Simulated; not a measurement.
Consider a crystal of MgS in space group P-6m2 (No. 187), with Mg on 1f; S on 1a. The guess for MgS was made by a generator: species swapped into a database cell of WC, with S on the W sites and Mg on the C sites.

The calculation used an electronic-structure code, DFT PBE, scalar-relativistic, plane waves, PAW. Cutoff 420 eV, Γ-centred mesh, Gaussian smearing, no spin polarisation.

Energies over the elements count from the elements' standard structures at the same level, with no fitted energy shifts.

Problem. Give the relaxed lattice parameters and positions.

Solution.

Space group P-6m2 (No. 187). a = 3.610 Å, b = 3.610 Å, c = 3.305 Å, α = 90.00°, β = 90.00°, γ = 120.00°
| atom | site | symmetry | x | y | z |
| --- | --- | --- | --- | --- | --- |
| Mg | 1f | -6m2 | 0.6667 | 0.3333 | 0.5000 |
| S | 1a | -6m2 | 0.0000 | 0.0000 | 0.0000 |

It has the tungsten carbide type. Mg is surrounded by 6 S at 2.66 Å; S has 6 Mg at 2.66 Å. Another local minimum with the same sites may exist.

Problem. Where does its energy lie, and is it a metal?

Solution. The energy over the elements is −1.195 eV/atom and the gap on the 12×12×8 mesh of the 2-atom cell is 1.15 eV.

The last run used Gaussian smearing of 0.02 eV. Kohn–Sham gaps at this level usually fall short of measured ones. The reference form of S is held partly by dispersion forces, which this level lacks. Symmetry constrained the relaxation, so the result can be a saddle point. Another cell of MgS relaxed alike, in Fm-3m (a cell as deposited in COD), lies 249 meV/atom lower, so this cell isn't the stable form at this level.

Wall time of the runs with 2 atoms in the input, where recorded: PBE single point, 0.62 s; PBE cell relaxation (3 runs), 2.5 to 5.2 s each. They ran on one thread of Intel Xeon 6975P-C (Granite Rapids). Launch command: `dft run input.yaml --threads 1 --pin off --max-ram 2560MiB --backend cpu --events-out ev --progress --plain --runs-dir out`. Each time covers all that its run computed. The hosts were shared, so the times are rough. The program was a development build.
